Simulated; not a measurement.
Debugging a calculation of In2GaAs3

The input below was meant for crystalline In2GaAs3, with r2SCAN, plane waves and PAW.

```yaml
crystal:
  lattice:
    - [-2.140184, 2.140184, 9.060064]
    - [2.140184, -2.140184, 9.060064]
    - [2.140184, 2.140184, -9.060064]
  atoms:
    - { symbol: In, position: [0.336756, 0.336756, 0.0] }
    - { symbol: In, position: [0.663244, 0.663244, 0.0] }
    - { symbol: Ga, position: [0.0, 0.0, 0.0] }
    - { symbol: As, position: [0.25, 0.75, 0.5] }
    - { symbol: As, position: [0.575475, 0.075475, 0.5] }
    - { symbol: As, position: [0.924525, 0.424525, 0.5] }
basis:
  ecutwfc: 90
kpoints:
  mp_grid: { grid: [12, 12, 12] }
hamiltonian:
  xc: r2scan
scf:
  occupations: { method: gaussian, width: 0.1 }
  max_iter: 66
output:
  forces: true
  stress: true
  eigenvalues: true
```

Command:

```bash
dft run input.yaml --threads 1 --pin off --max-ram 2560MiB --backend cpu --events-out ev --progress --plain --runs-dir out
```

The program printed (HF is the Harris–Foulkes energy, dr2 the density residual in eV):

```text
Pseudopotential: Ga, paw, valence charge 13, recommended cutoff 500 eV (meta_gga)
Pseudopotential: As, paw, valence charge 15, recommended cutoff 500 eV (meta_gga)
Crystal: 6 atoms, lattice volume = 165.994 Å³
Basis set: ecut = 90 eV, 339 PW (Γ), FFT grids on a1+a3, a2+a3, a3, exchange–correlation on 60×60×120 points (64 copies of the dense FFT grid, shifted against one another)
Bands: 51, of which v1, the nominal top of the filled ones, is band 42 counted from 1 (41 counted from 0)
Symmetry: 8 space group operations
Space group: I-4m2 (ITA 119), of the structure as read, at distance tolerance 5.5e-5 Å
k-points: 163 of 1728 (time reversal used)
PAW frozen core: In, regenerated for the run's functional (the file was generated under x = pbe(κ = 0.804, μ = 0.2195), c = pbe(β = 0.0667))
PAW frozen core: Ga, regenerated for the run's functional (the file was generated under x = pbe(κ = 0.804, μ = 0.2195), c = pbe(β = 0.0667))
PAW frozen core: As, regenerated for the run's functional (the file was generated under x = pbe(κ = 0.804, μ = 0.2195), c = pbe(β = 0.0667))
Initial density: superposition of atomic densities, corrected by the library's trained network
SCF iter   1: HF=-28741.748817 eV  Δρ=8.61e-1  dr2=1.04e3  dr2_τ=1.14e1
SCF iter   2: HF=-28143.321784 eV  Δρ=2.56e-1  dr2=1.51e2  dr2_τ=7.03e0
SCF iter   3: HF=-28098.560945 eV  Δρ=6.93e-2  dr2=2.38e1  dr2_τ=9.51e-1
SCF iter   4: HF=-28096.854405 eV  Δρ=3.33e-2  dr2=3.73e0  dr2_τ=1.92e-1
   ...
SCF iter   9: HF=-28096.457139 eV  Δρ=6.91e-5  dr2=1.31e-5  dr2_τ=7.83e-7
SCF iter  10: HF=-28096.457130 eV  Δρ=9.73e-6  dr2=1.92e-7  dr2_τ=7.93e-9
SCF iter  11: F=-28096.457130 eV  HF=-28096.457130 eV  Δρ=1.81e-6  dr2=5.49e-9  dr2_τ=2.53e-10
SCF 1 converged in 11 iterations: F = -28096.457130 eV  dr2 = 5.49e-9
SCF converged after 11 iterations
Free energy (F): -28096.457130 eV
E sigma→0 (E₀):  -28096.450033 eV
Entropy (-TS):   -0.014194 eV (-2.366 meV/atom)
Fermi energy:    3.545212 eV
--- Forces (eV/Å), atoms counted from 1 ---
  atom   1  In    -0.00000000     0.00000000     1.29609115
  atom   2  In    -0.00000000     0.00000000    -1.29609115
  atom   3  Ga     0.00000000     0.00000000     0.00000000
  atom   4  As    -0.00000000     0.00000000     0.00000000
  atom   5  As    -0.00000000    -0.00000000    13.06782047
  atom   6  As     0.00000000     0.00000000   -13.06782047
--- Stress (GPa, compression-positive) ---
      -12.545754       0.000000       0.000000
        0.000000     -12.545754       0.000000
        0.000000       0.000000      22.991889
  P = ⅓ Tr σ = -0.6999 GPa (-6.999 kbar)
```

**Question.** Which fault does the input hold?
A. A cutoff far under the potentials' need
B. Two atoms' positions swapped
C. An atom left out of the cell, with fixed occupations
D. Plain mixing at a large step in a long cell
E. A functional's name that the program doesn't know

**Answer.** A. The plane waves can't represent the pseudo-wavefunctions. The cure is the recommended cutoff.

Mended input, as a difference (which also takes the iteration limit of the reference run):

```diff
 basis:
-  ecutwfc: 90
+  ecutwfc: 500
 scf:
-  max_iter: 66
```

With the mended input the run converges and gives a pressure of -2.34 GPa, a largest force of 0.048 eV/Å, no gap. The faulty run's energy lay 252 eV per atom higher.

Time of the mended run: 77 s on 1 thread of AMD EPYC 9R45 96-Core Processor (Zen 5) (shared host), peak memory 1.5 GiB.